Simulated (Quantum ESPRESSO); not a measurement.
# TaRu under changes of volume

One of the cells (16.185 Å³/atom); the others are scaled copies at fixed shape and fractional positions:

```
CELL_PARAMETERS angstrom
3.18700 0.00000 0.00000
0.00000 3.18700 0.00000
0.00000 0.00000 3.18700
ATOMIC_POSITIONS crystal
Ta 0.50000 0.50000 0.50000
Ru 0.00000 0.00000 0.00000
```

| Property | Result |
| --- | --- |
| Program | Quantum ESPRESSO 7.5 |
| Functional | r2SCAN |
| Potentials or basis | SG15 PBE 1.2 |
| Cutoff | 1020 eV |
| Density cutoff | 4082 eV |
| k mesh | 5 × 5 × 5 |
| Occupations | fermi-dirac, width 0.05 eV |
| Spin | no spin polarisation |

```tsv
volume (Å³/atom)	energy over the lowest point (meV/atom)	pressure (GPa)
15.214	0.00	0.8
15.538	4.38	-4.9
15.861	19.65	-10.0
16.185	?	?
16.509	78.41	-18.7
16.833	119.97	-22.3
17.156	168.52	-25.6
```

Q: What does the run at 16.185 Å³/atom give?

A: Energy over the lowest point 44.66 meV/atom; pressure -14.6 GPa.

Worked out: A Birch-Murnaghan fit of order 3 (a polynomial in V^(-2/3)) to the other rows has its minimum at 15.25 Å³/atom with B0 = V·E''(V) = 278 GPa and B' = 4.1. It gives 44.63 meV/atom at 16.185 Å³/atom, against the run's 44.66, and -dE/dV = -14.6 GPa, against -14.6.

Energies are extrapolated to zero smearing.

Caveats: all runs use coarse meshes; the potentials were made for another functional, which shifts forces and pressure.

Cost: 7 timed runs behind this (r2SCAN single point; inputs of 2 atoms) took 2 to 2.6 min of wall time each (median 2.2 min), on 2 MPI ranks of Arm Neoverse V2. Launch command: `OMP_NUM_THREADS=1 mpirun -n 2 pw.x -nk 2 -in pw.in > pw.out`. The hosts were shared with other jobs.
